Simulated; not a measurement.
# FeSb2 (Pnnm): band structure with PBEsol

Aim: the band structure of FeSb2 with PBEsol.

Program: an electronic-structure code. These are calculated values, not measurements. Logs are shortened: lines on timing, memory, paths and dates and some standing lists are left out, and cuts for length are marked.

### 1 The structure

Symmetry: Pnnm, No. 58, orthorhombic system. Conventional cell: a = 5.823 Å, b = 6.523 Å, c = 3.194 Å, α = 90.00°, β = 90.00°, γ = 90.00°. Sb (site symmetry m) has 3 Fe at 2.57 to 2.59 Å and 1 Sb at 2.88 Å as nearest neighbours. Fe (site symmetry 2/m) has 6 Sb at 2.57 to 2.59 Å as nearest neighbours.

### 2 Band structure, PBEsol, non-collinear spin, ferromagnetic start, spin-orbit coupling

Contents of input.yaml:

```yaml
crystal:
  lattice:
    - [5.823, 0.0, 0.0]
    - [0.0, 6.523, 0.0]
    - [0.0, 0.0, 3.194]
  atoms:
    - { symbol: Sb, position: [0.3118, 0.1437, 0.5] }
    - { symbol: Sb, position: [0.6882, 0.8563, 0.5] }
    - { symbol: Sb, position: [0.8118, 0.3563, 0.0] }
    - { symbol: Sb, position: [0.1882, 0.6437, 0.0] }
    - { symbol: Fe, position: [0.5, 0.5, 0.5], spin: 3.0, spin_axis: [0.0, 0.0, 3.0] }
    - { symbol: Fe, position: [0.0, 0.0, 0.0], spin: 3.0, spin_axis: [0.0, 0.0, 3.0] }
hamiltonian:
  xc: pbesol
  pseudopotentials: { kind: paw_fr }
magnetization:
  noncollinear: true
  spin_orbit: true
kpoints:
  mp_grid: { grid: [5, 4, 8] }
  band_path:
    path:
      - [[0.0, 0.0, 0.0], [0.0, 0.0, 0.5], [0.5, 0.0, 0.5], [0.5, 0.0, 0.0], [0.0, 0.0, 0.0], [0.0, 0.5, 0.0], [0.0, 0.5, 0.5], [0.5, 0.5, 0.5], [0.5, 0.5, 0.0], [0.0, 0.5, 0.0]]
      - [[0.5, 0.0, 0.0], [0.5, 0.5, 0.0]]
      - [[0.0, 0.5, 0.5], [0.0, 0.0, 0.5]]
      - [[0.5, 0.0, 0.5], [0.5, 0.5, 0.5]]
    npoints: 14
scf:
  occupations: { method: fermi_dirac, width: 0.05 }
  n_extra_bands: 15
output:
  forces: true
  stress: true
  eigenvalues: true
  fatbands: false
```

Potentials or basis: built-in PAW.

Launch:

```bash
dft run input.yaml --threads 2 --pin off --max-ram 5632MiB --backend cpu --events-out ev --progress --plain --runs-dir out
```

The log of the run:

```text
Warning: output.stress: scf.convergence.dr2_threshold = 1e-7 eV (the SCF's general default) is looser than the 6e-10 eV advised for a printed stress (1e-10 eV for each atom of the cell: 6). What an SCF threshold leaves in a stress goes as its square root, and in the free energy as the threshold itself, and one threshold admits the most on a small cell: of the crystals measured, under no hybrid functional and no lock of the moments, on runs that ended without the residual-converged pass, on stresses that held no estimate of that error, the worst erred by over 100 MPa in a component at 1e-7 eV an atom and by under 5 at 1e-10. Set scf.convergence.dr2_threshold to 6e-10 eV or tighter. The threshold is an SCF's pass mark: one that does not reach it within its budget of iterations ends unconverged, or closes short of it on a stop that the run arms, and scf.convergence.dr2_threshold's page says what that costs each kind of run
Warning: RAYON_NUM_THREADS=2 ignored (pool sized by the plan → 2); use --threads N
scf.n_extra_bands = 15 over 92 filled bands (N_el = 92.0): the run solves 107 bands
Engine: dft, x86_64-unknown-linux-gnu
Pseudopotentials: kind: paw_fr
Pseudopotential: Sb, paw_fr, valence charge 15, recommended cutoff 420 eV (normal), Sb.paw#standard-fr
Pseudopotential: Fe, paw_fr, valence charge 16, recommended cutoff 420 eV (normal), Fe.paw#standard-fr
Functional definition: PBEsol
  exchange = pbesol_x
  correlation = pbesol_c
Crystal: 6 atoms, lattice volume = 121.319 Å³
Basis set: ecut = 420 eV, 2381 PW (Γ), exchange–correlation on 80×90×48 points (8 copies of the dense FFT grid, shifted against one another)
Bands: 107, of which v1, the nominal top of the filled ones, is band 92 counted from 1 (91 counted from 0)
Symmetry: 4 space group operations + 4 with time reversal
Magnetic group: BNS 58.397 (UNI 495), of the structure as read, at distance tolerance 5.0e-5 Å
k-points: 45 of 160 (time reversal used)
Projection manifold: j_resolved (fully-relativistic pseudo-atomic orbitals)
Non-local potential: Sb, projectors of the file, l = 0: 2, l = 1: 4, l = 2: 4, l = 3: 4
Non-local potential: Fe, projectors of the file, l = 0: 3, l = 1: 4, l = 2: 6, l = 3: 2
PAW form: soft (Blöchl's): semilocal exchange-correlation on the pseudo side does not see the compensation charge
PAW frozen core: Sb, regenerated for the run's functional, and the local potential with it (the file was generated under x = pbe(κ = 0.804, μ = 0.2195149727645171), c = pbe(β = 0.06672455060314922))
PAW frozen core: Fe, regenerated for the run's functional, and the local potential with it (the file was generated under x = pbe(κ = 0.804, μ = 0.2195149727645171), c = pbe(β = 0.06672455060314922))
PAW one-centre angular grid: Sb, 590 points (default); XC on 64 Gauss nodes
PAW one-centre angular grid: Fe, 590 points (default); XC on 64 Gauss nodes
Initial density: superposition of atomic densities (chi_scale 0.1, normalization cell)
Starting moments: Σ|m| = 6 μB on 2 of 6 sites
Initial wavefunctions: pseudopotential atomic-orbital guess
Functional: x = pbesol(κ = 0.804, μ = 0.12345679012345678), c = pbesol(β = 0.046)
[... 47 lines left out ...]
NSCF: frozen V_eff on 172 k-points
SCF converged after 39 iterations
Magnetization: |M| = 0.0000 μB,  M = (-0.0000, +0.0000, +0.0000) μB
Absolute magnetization: 0.0000 μB (∫|m|, with the PAW one-centre terms)
  site 0: m = (-0.0000, +0.0000, -0.0000) μB, |m| = 0.0000 μB  (R = 1.06 Å)
  site 1: m = (+0.0000, -0.0000, -0.0000) μB, |m| = 0.0000 μB  (R = 1.06 Å)
  site 2: m = (+0.0000, -0.0000, -0.0000) μB, |m| = 0.0000 μB  (R = 1.06 Å)
  site 3: m = (-0.0000, +0.0000, -0.0000) μB, |m| = 0.0000 μB  (R = 1.06 Å)
  site 4: m = (-0.0000, -0.0000, +0.0000) μB, |m| = 0.0000 μB  (R = 1.06 Å)
  site 5: m = (-0.0000, +0.0000, +0.0000) μB, |m| = 0.0000 μB  (R = 1.06 Å)
Free energy (F): -34540.310558 eV
Harris-Foulkes:  -34540.310558 eV  (|F-HF|=7.06e-10)
Internal energy: -34540.291313 eV  (E = F + TS)
E sigma→0 (E₀):  -34540.300936 eV
Entropy (-TS):   -0.019245 eV (-3.207 meV/atom)
Fermi energy:    13.348714 eV
--- Per-component energies (eV) ---
  E_band       = -1016.856764
  E_kinetic    = 1543.953756
  E_local      = -11006.395243  (includes V_loc(G=0)·N_el)
  E_nonlocal   = 1900.813452
  E_hartree    = 4910.902696
  E_xc         = -788.036384
  E_vxc        = -694.322033  (∫ρ·V_xc dr)
  E_paw        = -20685.043421  (= ΣΔE_a)
  E_vpaw       = -2582.711151  (= ΣTr[D̂ρ^β])
  E_aug_tail   = 0.001618  (compensation charges beyond the density's cutoff)
  E_ewald      = -10418.189181
  E_core_change = 1.701394  (= ΣΔE_core)
  E_smearing   = -0.019245  (= −TS)
  E_closure    = 0.000000  (closes the sum)
  Σ components = -34540.310558   (vs F -34540.310558, Δ=0.00e0)
--- Forces (eV/Å), atoms counted from 1 ---
  atom   1  Sb    -0.26942445     0.16576592     0.00000000
  atom   2  Sb     0.26942445    -0.16576592    -0.00000000
  atom   3  Sb    -0.26942445    -0.16576592     0.00000000
  atom   4  Sb     0.26942445     0.16576592    -0.00000000
  atom   5  Fe     0.00000000     0.00000000     0.00000000
  atom   6  Fe    -0.00000000     0.00000000     0.00000000
  max |Σ_I F_I| component: 5.55e-17 eV/Å
--- Stress (GPa, compression-positive) ---
       -4.444709       0.000000      -0.000000
        0.000000      -4.551206      -0.000000
       -0.000000      -0.000000      -5.538755
  P = ⅓ Tr σ = -4.8449 GPa (-48.449 kbar)
--- Band table (eV; the first three rows and the last of 45) ---
  k-point 0: bands = ["-72.6902", "-72.6902", "-72.6901", "-72.6901", "-39.9741", "-39.9741", "-39.9738", "-39.9738", "-38.5390", "-38.5390", "-38.5390", "-38.5390", "-38.2870", "-38.2870", "-38.2866", "-38.2866", "-15.9970", "-15.9970", "-15.9939", "-15.9939", "-15.9762", "-15.9762", "-15.9718", "-15.9718", "-15.9007", "-15.9007", "-15.8894", "-15.8894", "-15.8827", "-15.8827", "-15.8793", "-15.8793", "-14.7835", "-14.7835", "-14.7821", "-14.7821", "-14.7582", "-14.7582", "-14.7491", "-14.7491", "-14.6816", "-14.6816", "-14.6782", "-14.6782", "-14.6728", "-14.6728", "-14.6645", "-14.6645", "-14.6541", "-14.6541", "-14.6336", "-14.6336", "-14.6228", "-14.6228", "-14.6142", "-14.6142", "0.8138", "0.8138", "3.4786", "3.4786", "3.8700", "3.8700", "4.3084", "4.3084", "7.5435", "7.5435", "8.6321", "8.6321", "9.7493", "9.7493", "10.4831", "10.4831", "10.5039", "10.5039", "11.3066", "11.3066", "11.9822", "11.9822", "12.2234", "12.2234", "12.2802", "12.2802", "12.3654", "12.3654", "12.7892", "12.7892", "13.0254", "13.0254", "13.0645", "13.0645", "13.1626", "13.1626", "14.4529", "14.4529", "15.4466", "15.4466", "16.9523", "16.9523", "17.4833", "17.4833", "17.8374", "17.8374", "18.4017", "18.4017", "19.2216", "19.2216", "19.2977"]
  k-point 1: bands = ["-72.6900", "-72.6900", "-72.6900", "-72.6900", "-39.9749", "-39.9749", "-39.9747", "-39.9747", "-38.5403", "-38.5403", "-38.5403", "-38.5403", "-38.2869", "-38.2869", "-38.2866", "-38.2866", "-15.9925", "-15.9925", "-15.9898", "-15.9898", "-15.9724", "-15.9724", "-15.9681", "-15.9681", "-15.8997", "-15.8997", "-15.8896", "-15.8896", "-15.8834", "-15.8834", "-15.8800", "-15.8800", "-14.7778", "-14.7778", "-14.7768", "-14.7768", "-14.7519", "-14.7519", "-14.7426", "-14.7426", "-14.6845", "-14.6845", "-14.6786", "-14.6786", "-14.6751", "-14.6751", "-14.6655", "-14.6655", "-14.6529", "-14.6529", "-14.6347", "-14.6347", "-14.6222", "-14.6222", "-14.6147", "-14.6147", "1.0434", "1.0434", "3.6713", "3.6713", "4.0698", "4.0698", "4.4945", "4.4945", "7.7947", "7.7947", "8.8246", "8.8246", "9.8359", "9.8359", "10.5929", "10.5929", "10.6641", "10.6641", "11.3944", "11.3944", "11.7385", "11.7385", "12.2061", "12.2061", "12.2475", "12.2475", "12.3408", "12.3408", "12.7618", "12.7618", "12.8779", "12.8779", "12.9750", "12.9750", "13.1278", "13.1278", "14.0286", "14.0286", "14.5713", "14.5713", "16.2299", "16.2299", "16.8172", "16.8172", "17.6531", "17.6531", "17.8147", "17.8147", "17.8875", "17.8875", "18.2333"]
  k-point 2: bands = ["-72.6897", "-72.6897", "-72.6897", "-72.6897", "-39.9769", "-39.9769", "-39.9767", "-39.9767", "-38.5434", "-38.5434", "-38.5433", "-38.5433", "-38.2869", "-38.2869", "-38.2866", "-38.2866", "-15.9827", "-15.9827", "-15.9809", "-15.9809", "-15.9641", "-15.9641", "-15.9604", "-15.9604", "-15.8970", "-15.8970", "-15.8900", "-15.8900", "-15.8848", "-15.8848", "-15.8819", "-15.8819", "-14.7659", "-14.7659", "-14.7639", "-14.7639", "-14.7393", "-14.7393", "-14.7307", "-14.7307", "-14.6866", "-14.6866", "-14.6792", "-14.6792", "-14.6775", "-14.6775", "-14.6686", "-14.6686", "-14.6475", "-14.6475", "-14.6352", "-14.6352", "-14.6205", "-14.6205", "-14.6155", "-14.6155", "1.7236", "1.7236", "4.1943", "4.1943", "4.6512", "4.6512", "5.0295", "5.0295", "8.5215", "8.5215", "9.3004", "9.3004", "9.9481", "9.9481", "10.3194", "10.3194", "10.7958", "10.7958", "11.0362", "11.0362", "11.6109", "11.6109", "11.8467", "11.8467", "11.8740", "11.8740", "12.1859", "12.1859", "12.6150", "12.6150", "12.6668", "12.6668", "12.7264", "12.7264", "13.0121", "13.0121", "13.3820", "13.3820", "14.4083", "14.4083", "14.5394", "14.5394", "15.2537", "15.2537", "15.4370", "15.4370", "17.2393", "17.2393", "17.6178", "17.6178", "18.3662"]
  k-point 44: bands = ["-72.6892", "-72.6892", "-72.6892", "-72.6892", "-39.9798", "-39.9798", "-39.9797", "-39.9797", "-38.5477", "-38.5477", "-38.5477", "-38.5477", "-38.2866", "-38.2866", "-38.2866", "-38.2866", "-15.9728", "-15.9728", "-15.9710", "-15.9710", "-15.9524", "-15.9524", "-15.9521", "-15.9521", "-15.8930", "-15.8930", "-15.8916", "-15.8916", "-15.8849", "-15.8849", "-15.8847", "-15.8847", "-14.7537", "-14.7537", "-14.7535", "-14.7535", "-14.7316", "-14.7316", "-14.7313", "-14.7313", "-14.6781", "-14.6781", "-14.6769", "-14.6769", "-14.6671", "-14.6671", "-14.6648", "-14.6648", "-14.6316", "-14.6316", "-14.6309", "-14.6309", "-14.6185", "-14.6185", "-14.6156", "-14.6156", "4.4744", "4.4744", "4.4763", "4.4763", "5.8134", "5.8134", "5.8229", "5.8229", "7.9873", "7.9873", "8.0117", "8.0117", "8.5489", "8.5489", "8.5515", "8.5515", "11.1180", "11.1180", "11.1988", "11.1988", "11.3647", "11.3647", "11.4002", "11.4002", "12.3264", "12.3264", "12.3493", "12.3493", "12.5385", "12.5385", "12.5408", "12.5408", "13.2975", "13.2975", "13.3292", "13.3292", "13.5482", "13.5482", "13.5621", "13.5621", "15.4039", "15.4039", "15.4441", "15.4441", "15.9401", "15.9401", "15.9572", "15.9572", "16.9154", "16.9154", "16.9166"]
```

Run time: 20 min. Hardware: 2 threads of AMD EPYC (Zen 3), shared host; peak memory 2.2 GiB.

What came out:

| Quantity | Value |
| --- | --- |
| Free energy | -34540.3106 eV |
| Pressure | -4.8 GPa |
| Largest force | 0.316 eV/Å |
| Band gap along the path | none (metal or under the smearing width) |
| Net moment | 0.00 μB per cell |
| Absolute moment | 0.00 μB per cell |

Forces on the atoms (eV/Å):
```
Sb  -0.269  0.166  0.000
Sb   0.269 -0.166  0.000
Sb  -0.269 -0.166  0.000
Sb   0.269  0.166  0.000
Fe   0.000  0.000  0.000
Fe   0.000  0.000  0.000
```

Levels at the corners of the path, in eV from the Fermi level:
| point | band 88 | band 89 | band 90 | band 91 | band 92 | band 93 | band 94 | band 95 | band 96 | band 97 |
| --- | --- | --- | --- | --- | --- | --- | --- | --- | --- | --- |
| Γ | -0.32 | -0.28 | -0.28 | -0.19 | -0.19 | 1.10 | 1.10 | 2.10 | 2.10 | 3.60 |
| X | -0.91 | -0.32 | -0.32 | -0.32 | -0.32 | 0.21 | 0.21 | 0.21 | 0.21 | 1.43 |
| S | -0.80 | -0.39 | -0.39 | -0.38 | -0.38 | 0.32 | 0.32 | 0.34 | 0.34 | 1.22 |
| Y | -0.43 | -0.35 | -0.35 | -0.35 | -0.35 | 2.65 | 2.65 | 2.65 | 2.65 | 3.36 |
| Γ | -0.32 | -0.28 | -0.28 | -0.19 | -0.19 | 1.10 | 1.10 | 2.10 | 2.10 | 3.60 |
| Z | -0.39 | -0.21 | -0.21 | -0.21 | -0.21 | 2.01 | 2.01 | 2.01 | 2.01 | 2.54 |
| U | -0.88 | -0.48 | -0.48 | -0.44 | -0.44 | 0.14 | 0.14 | 0.17 | 0.17 | 0.66 |
| R | -0.81 | 0.06 | 0.06 | 0.06 | 0.06 | 0.22 | 0.22 | 0.22 | 0.22 | 2.09 |
| T | -0.95 | -0.30 | -0.30 | -0.30 | -0.30 | 1.01 | 1.01 | 1.01 | 1.01 | 3.21 |
| Z | -0.39 | -0.21 | -0.21 | -0.21 | -0.21 | 2.01 | 2.01 | 2.01 | 2.01 | 2.54 |
| Y | -0.43 | -0.35 | -0.35 | -0.35 | -0.35 | 2.65 | 2.65 | 2.65 | 2.65 | 3.36 |
| T | -0.95 | -0.30 | -0.30 | -0.30 | -0.30 | 1.01 | 1.01 | 1.01 | 1.01 | 3.21 |
| U | -0.88 | -0.48 | -0.48 | -0.44 | -0.44 | 0.14 | 0.14 | 0.17 | 0.17 | 0.66 |
| X | -0.91 | -0.32 | -0.32 | -0.32 | -0.32 | 0.21 | 0.21 | 0.21 | 0.21 | 1.43 |
| S | -0.80 | -0.39 | -0.39 | -0.38 | -0.38 | 0.32 | 0.32 | 0.34 | 0.34 | 1.22 |
| R | -0.81 | 0.06 | 0.06 | 0.06 | 0.06 | 0.22 | 0.22 | 0.22 | 0.22 | 2.09 |

Moments on the atoms (μB; x, y, z):
```
Sb  0.00 0.00 0.00
Sb  0.00 0.00 0.00
Sb  0.00 0.00 0.00
Sb  0.00 0.00 0.00
Fe  0.00 0.00 0.00
Fe  0.00 0.00 0.00
```

Caveat: the starting moments collapsed, and a magnetic state may lie lower; the PAW data sets come from PBE, with cores solved anew for the run's functional, which leaves a small shift of forces and pressure; the starting moments weren't kept; the thresholds are loose for stress.
